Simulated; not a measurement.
**CuPd under changes of volume**

One of the cells (13.961 Å³/atom); the others are scaled copies at fixed shape and fractional positions:

```
Pd Cu
1.0
     1.51733   -2.19697    0.00000
     1.51733    2.19697    0.00000
     0.00000    0.00000    4.18800
Pd Cu
1 1
Cartesian
  1.5173 0.0000 2.0940
  0.0000 0.0000 0.0000
```

The cell comes from a database or a generator and needn't be the stable form of this composition.

```yaml
Program: an electronic-structure code
Functional: r2SCAN
Potentials_or_basis: built-in PAW
Cutoff: "500 eV (not typed: the program's choice for these potentials)"
k_mesh: 11 × 11 × 7
Occupations: fermi-dirac, width 0.05 eV
Spin: no spin polarisation
```

```csv
volume (Å³/atom),energy over the lowest point (meV/atom),pressure (GPa)
13.123,4.95,4.8
13.402,0.00,1.0
13.682,1.33,-2.4
13.961,8.20,-5.4
14.240,?,?
14.519,35.85,-10.3
14.798,55.51,-12.2
```

Question: What does the run at 14.240 Å³/atom give?

Answer: Energy over the lowest point 19.91 meV/atom; pressure -8.0 GPa.

Worked out: A Birch-Murnaghan fit of order 3 (a polynomial in V^(-2/3)) to the other rows has its minimum at 13.48 Å³/atom with B0 = V·E''(V) = 168 GPa and B' = 5.3 at fixed shape and positions, which overstates the stiffness. It gives 19.90 meV/atom at 14.240 Å³/atom, against the run's 19.91, and -dE/dV = -8.0 GPa, against -8.0.

Energies are extrapolated to zero smearing.

Caveats: the PAW data sets come from PBE, with cores solved anew for the run's functional, which leaves a small shift of forces and pressure.

Run times: 7 timed runs behind this (r2SCAN single point; inputs of 2 atoms) needed 6.6 to 7.5 s of wall time each (median 6.7 s), on 2 threads of Arm Neoverse V1. Launch command: `dft run input.yaml --threads 2 --pin off --max-ram 5632MiB --backend cpu --events-out ev --progress --plain --runs-dir out`. The hosts were shared, so the times are rough. The program was a development build.
